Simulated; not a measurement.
**Migration of Ag in ZnS**

All numbers below come from an electronic-structure code, DFT PBE, scalar-relativistic, plane waves, PAW. Run with 420 eV cutoff, 2×2×2 k-mesh, Gaussian smearing of 0.02 eV, no spin polarisation.

Host crystal, relaxed:

```
Zn S
1.0
     0.00000    2.72115    2.72115
     2.72115    0.00000    2.72115
     2.72115    2.72115    0.00000
Zn S
1 1
Cartesian
  0.0000 0.0000 0.0000
  1.3606 1.3606 1.3606
```

In a supercell of 16 host sites with charge +1, interstitial Ag hops to an equivalent place, moving 3.82 Å between the relaxed ends. Climbing-image nudged elastic band at fixed cell with images 0 (start) to 6 (end), the path measured over all atoms, converged to 0.05 eV/Å; the order of the saddle wasn't checked, and the small cell leaves errors of about a tenth of an eV.

Supercell rows in host cell vectors: 0 -2 2; 0 0 2; -2 0 2. Ag was set at (0.750, 0.750, 0.750) of the host cell.

At the relaxed start Ag has 4 Zn at 2.49 Å, 6 S at 2.76 Å.

Problem. How high is the barrier, and where does the atom pass?

Solution. 0.02 eV at image 1, where Ag has 3 S at 2.46 Å, 1 Zn at 2.49 Å, 2 Zn at 2.50 Å, 1 Zn at 2.95 Å. An image lies below the start, so the start isn't the lowest place along this path.

Cost: 1 run of about 31 core-minutes, on Intel Xeon Processor @ 2.50GHz (Skylake/Cascade Lake) (shared hosts).